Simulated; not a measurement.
# What DFT gives for ZrSiRu

```
CELL_PARAMETERS angstrom
3.38871 5.86942 0.00000
-3.38871 5.86942 0.00000
0.00000 0.00000 3.72313
ATOMIC_POSITIONS crystal
Ru 0.24800 0.75200 0.00000
Ru 0.75200 0.00000 0.00000
Ru 0.00000 0.24800 0.00000
Zr 0.58000 0.42000 0.50000
Zr 0.42000 0.00000 0.50000
Zr 0.00000 0.58000 0.50000
Si 0.00000 0.00000 0.50000
Si 0.33330 0.33340 0.00000
Si 0.66670 0.66660 0.00000
```

The numbers come from plane-wave PAW DFT: PBE, no spin polarisation, 420 eV, 6×6×9 Γ-centred k points, fermi-dirac occupations (width 0.1 eV). Nothing was relaxed.

Task: What is the formation energy?

Result: -0.93 eV an atom against the elements' usual phases (free molecules for gases, crystals otherwise, with no correction for O₂ or N₂), so it is bound against them; other compounds may still compete. Relaxing would lower it.

Task: What happens at the Fermi level?

Result: It is a metal, with about 4.4 states/eV a cell as the mean within 0.25 eV of the Fermi level, mostly Ru d (44 %), Zr d (35 %) and Si p (14 %).

Task: Which atom feels the largest force, and which way?

Result: The largest is on Ru1 (and as large on other atoms): 0.49 eV/Å, components (-0.49, 0.00, 0.00). It makes 48° with the line to a nearest neighbour, Si7 at 2.51 Å.

Task: Which element gives electrons and which takes them?

Result: Bader charges in e: Zr +1.52, Si -0.98 to -0.00, Ru -0.87. In the mean Zr gives up most and Ru takes most.

Task: What does the stress say?

Result: The pressure is -4.8 GPa (compression positive), so with the atoms held at these fractions the cell would first shrink. The principal stresses -5.6, -5.6, -3.2 GPa differ, so its shape would change too.

Origin: a database entry at a rescaled volume.

Run time, from a saved density: 2.2 min on 1 thread of Arm Neoverse V2, on a shared host, peak memory 0.66 GiB. The time holds forces, stress, Bader, DOS, bands, ELF.
